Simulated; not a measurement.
Runs of the program on RbCl. Symmetry: Pm-3m, No. 221, cubic system. Conventional cell: a = 3.936 Å, b = 3.936 Å, c = 3.936 Å, α = 90.00°, β = 90.00°, γ = 90.00°. Around Rb (site symmetry m-3m) lie 8 Cl at 3.41 Å. Cl (site symmetry m-3m) is surrounded by 8 Rb at 3.41 Å. Measurements of this composition are mostly on another form, of space group No. 225.

| task | level | potentials or basis | spin | cell | k mesh | cutoff (eV) | basis error allowed | gap on the mesh (eV) | pressure (GPa) | moment (μB) | largest force (eV/Å) |
| --- | --- | --- | --- | --- | --- | --- | --- | --- | --- | --- | --- |
| density of states | Slater exchange only | all-electron LAPW, scalar-relativistic | collinear, ferromagnetic start | atoms moved at random, drawn with an rms of 0.05 Å | 7 × 7 × 7 | 122 | 0.001 eV/atom | 4.35 | -0.7 | 0.00 | 0.04 |
| single point | PBE | all-electron LAPW, scalar-relativistic | off | as given | 7 × 7 × 7 | 121 | 0.001 eV/atom | 4.99 | 0.9 | - | - |
| elastic constants | RPBE-LYP | all-electron LAPW, inner shells corrected to Dirac's equation | collinear, ferromagnetic start | as given | 5 × 5 × 5 | 126 | 0.001 eV/atom | 5.24 | (a) | 0.00 | - |
| single point | PBE | all-electron LAPW, scalar-relativistic | off | atoms moved at random, drawn with an rms of 0.05 Å | 7 × 7 × 7 | 124 | 0.001 eV/atom | 4.99 | 1.0 | - | 0.06 |

Alike in all rows: smearing fermi-dirac 0.05 eV.

**Question.** Fill in the values left out.

**Answer.** (a) 3.7.

Caveats: an odd mesh through Γ misses points on the zone boundary, where band edges often lie; the starting moments weren't kept (some runs); the cell is more than 3 GPa from zero pressure, which shifts response properties (some runs); the program listed the state as in doubt (some runs).

A k mesh can miss the band edges, and the runs leave out spin-orbit coupling on Rb.

Time and hardware: 4 timed runs behind this (inputs of 2 atoms) took 2.7 s to 2 min of wall time each, on one thread of AMD EPYC 7R13 (Zen 3) or Intel Xeon Platinum 8259CL (Skylake/Cascade Lake). Of these: PBE single point (2 runs), 2.7 to 26 s each; RPBE-LYP elastic-constant run, 38 s. Launch command: `dft run input.yaml --threads 1 --pin off --max-ram 2560MiB --backend cpu --events-out ev --progress --plain --runs-dir out`. Each time covers all that its run computed. The hosts were shared with other jobs. The program was a development build.
